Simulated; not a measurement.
# CuNiAu under changes of volume

One of the cells (13.801 Å³/atom); the others are scaled copies at fixed shape and fractional positions:

```xyz
3
Lattice="2.7458 0.0000 0.0000 -1.3729 2.3780 0.0000 0.0000 0.0000 6.3410" Properties=species:S:1:pos:R:3 pbc="T T T"
Au    0.0000    1.5853    6.3274
Cu    0.0000    0.0000    2.2252
Ni    1.3729    0.7927    4.1294
```

The cell comes from a database or a generator and needn't be the stable form of this composition.

```yaml
Program: an electronic-structure code
Functional: r2SCAN
Potentials_or_basis: all-electron LAPW, scalar-relativistic
Cutoff: 292 eV (chosen from the basis error)
Basis_error_allowed: 0.002 eV/atom
k_mesh: 11 × 11 × 4
Occupations: fermi-dirac, width 0.05 eV
Spin: collinear spin, ferromagnetic start
Starting_moments: "[0.0, 0.6, 1.0] μB"
```

```csv
volume (Å³/atom),energy over the lowest point (meV/atom),pressure (GPa),moment (μB per cell),largest force (eV/Å)
12.973,13.14,7.8,0.55,0.086
13.249,3.26,3.7,0.59,0.064
13.525,0.00,0.2,0.62,0.049
13.801,2.57,-2.9,0.64,0.048
14.077,10.10,-5.6,0.66,0.047
14.353,?,?,?,?
14.629,37.10,-9.8,0.72,0.051
```

Question: What does the run at 14.353 Å³/atom give?

Answer: Energy over the lowest point 21.89 meV/atom; pressure -7.9 GPa; moment 0.69 μB per cell; largest force 0.045 eV/Å.

Worked out: A Birch-Murnaghan fit of order 3 (a polynomial in V^(-2/3)) to the other rows has its minimum at 13.53 Å³/atom with B0 = V·E''(V) = 163 GPa and B' = 6.5 at fixed shape and positions, which overstates the stiffness. It gives 21.80 meV/atom at 14.353 Å³/atom, against the run's 21.89, and -dE/dV = -7.9 GPa, against -7.9. A straight line through the other rows of the moment, of slope 0.0978 μB per Å³/atom, gives 0.69 μB, against the run's 0.69.

Energies are extrapolated to zero smearing.

Cost: 7 timed runs behind this (r2SCAN single point; inputs of 3 atoms) needed 1.8 to 2.1 min of wall time each (median 1.9 min), on 4 threads of Arm Neoverse V1. Launch command: `dft run input.yaml --threads 4 --pin off --max-ram 12288MiB --backend cpu --events-out ev --progress --plain --runs-dir out`. The hosts were shared, and the program was a development build.
